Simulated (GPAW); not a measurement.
In2O3, 10 atoms in the cell. The typed cell holds 10 atoms: a = 5.782 Å, b = 5.782 Å, c = 5.782 Å, α = 56.65°, β = 56.65°, γ = 56.65°.  The cell isn't the ideal one: all O atoms moved 0.5 Å in one direction.

| Quantity | Value |
| --- | --- |
| Program | GPAW 26.7.0 |
| Task | single point |
| Functional | PBE |
| Potentials or basis | GPAW PAW data sets (gpaw-data 1.2.1) |
| Cutoff | 600 eV |
| Basis | pw |
| k mesh | 3 × 3 × 3 |
| Occupations | fermi-dirac, width 0.05 eV |
| Spin | no spin polarisation |
| Maxiter | 120 |
| Convergence | default |

Potentials or basis: GPAW PAW data sets (gpaw-data 1.2.1), pw.

Run with:

```console
$ OMP_NUM_THREADS=1 python run.py
```

Hardware: 1 thread of Arm Neoverse V1, on a shared host.

Task: Estimate the wall time of this run.

Result: Run time: 2.3 min on 1 thread of Arm Neoverse V1 (shared host), peak memory 0.3 GiB. Counts: scf iterations 11, plane waves 4213, bands 69, k points 14.
